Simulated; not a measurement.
# MoS2: the effect of functional

The system is MoS2.

```
CELL_PARAMETERS angstrom
3.26994 0.00000 0.00000
-1.63497 2.83185 0.00000
0.00000 0.00000 6.39554
ATOMIC_POSITIONS crystal
Mo 0.00000 0.00000 0.50000
S 0.66667 0.33333 0.74468
S 0.33333 0.66667 0.25532
```

Measurements of this composition are mostly on another form, of space group No. 194.

The cell isn't the ideal one: volume scaled by 1.04.

Alike in all runs:

```yaml
Program: an electronic-structure code
Task: single point
Potentials_or_basis: all-electron LAPW, scalar-relativistic
Basis_error_allowed: 0.002 eV/atom
k_mesh: 9 × 9 × 4
Occupations: fermi-dirac, width 0.05 eV
Spin: no spin polarisation
```

```csv
functional,cutoff,pressure (GPa),largest force (eV/Å)
LDA,232 eV (chosen from the basis error),-10.3,0.73
PBEsol,232 eV (chosen from the basis error),?,?
r2SCAN,231 eV (chosen from the basis error),-4.9,0.52
```

Q: What does the run with functional PBEsol give?

A: Pressure -8.0 GPa; largest force 0.57 eV/Å.

Caveats: this functional lacks dispersion, which binds the layers, so the pressure and a relaxed spacing across them are unreliable (some runs).

Wall-clock times with 3 atoms in the input: LDA single point, 8.3 s on 2 threads of Arm Neoverse V2; PBEsol single point, 9.8 s on 2 threads of Arm Neoverse V1; r2SCAN single point, 10 s on 2 threads of Arm Neoverse V2. The times give a sense of scale, and aren't a controlled comparison. The hosts were shared, and the program was a development build.
